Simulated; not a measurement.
# LaMg2ScNi8 with hamiltonian.xc changed

All numbers are calculated (PBEsol, no spin polarisation, no spin-orbit coupling; PAW set soft_2, 420 eV, k-mesh 4×4×4), not measured. These are the settings of the reference run.

Cell:

```
cell
1.0
    -0.0001    0.0001    6.8734
     0.0000   -6.9317   -0.0001
     6.8738    0.0000   -0.0001
Sc La Mg Ni
2 2 4 16
Direct
  0.4996 0.9995 0.4994
  0.9996 0.9994 0.9995
  0.4997 0.4995 0.9994
  0.9996 0.4994 0.4994
  0.7496 0.7650 0.2495
  0.7496 0.2339 0.7494
  0.2496 0.7650 0.7495
  0.2496 0.2339 0.2494
  0.6265 0.1169 0.1263
  0.6203 0.6321 0.6201
  0.1265 0.1169 0.6263
  0.1203 0.6320 0.1201
  0.3728 0.1169 0.8726
  0.3789 0.6320 0.3788
  0.8727 0.1169 0.3726
  0.8790 0.6320 0.8787
  0.3727 0.8820 0.1263
  0.3790 0.3669 0.6201
  0.8728 0.8820 0.6263
  0.8790 0.3668 0.1201
  0.6265 0.8820 0.8726
  0.6203 0.3669 0.3788
  0.1265 0.8820 0.3726
  0.1203 0.3668 0.8787
```

The reference run of this cell is solved again as a single point with these keys changed:

| key | reference run | changed run |
| --- | --- | --- |
| hamiltonian.xc | pbesol | revpbe |

Q: How far do the results move?

A: 

```
            quantity  reference run  changed run
      pressure (GPa)            0.1          9.3
largest force (eV/Å)           0.01         0.04
gap on the mesh (eV)           0.00         0.00
```

The Hamiltonian isn't the same, so energies aren't compared. It took 9 iterations from the trained starting density.

Caveats: the reference run: a metal with Cr, Mn, Fe, Co or Ni was run without spin, and may be magnetic; a single point, atoms not relaxed again.

Time and hardware: of two timed runs behind this (inputs of 24 atoms), the shorter needed 59 s of wall time and the longer 6.8 min, on 8 threads of Arm Neoverse V1. Of these: PBEsol cell relaxation, 6.8 min. Launch command: `dft run input.yaml --threads 8 --pin off --max-ram 14336MiB --backend cpu --events-out ev --progress --plain --runs-dir out`. The hosts were shared, and the program was a development build.
